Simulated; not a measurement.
Level of theory: DFT PBE, scalar-relativistic, plane waves, PAW. All cells share a 420 eV cutoff and Γ-centred k meshes spaced at most 0.3 Å⁻¹ (0.19 for metals, 2π included).

These are static lattice energies at zero pressure. Larger cells and other orderings weren't all tried, so the list isn't exhaustive. For metals, differences of a few meV/atom aren't resolved. No run is spin-polarised.

5 distinct structures were compared, and only named types are asked about.

Task: Which is lower for NbSn₂, the cubic Laves (C15) or the fluorite structure, and by how much?

Result: The fluorite structure, by 471 meV/atom. It takes 25.7 Å³/atom against 23.8.

Timing: 7 of the runs behind this (PBE cell relaxation) needed 5.4 s to 5.9 min of wall time each (median 59 s), on 1 to 4 threads of Arm Neoverse V1 (where recorded). Some hosts were shared, and the program was a development build.
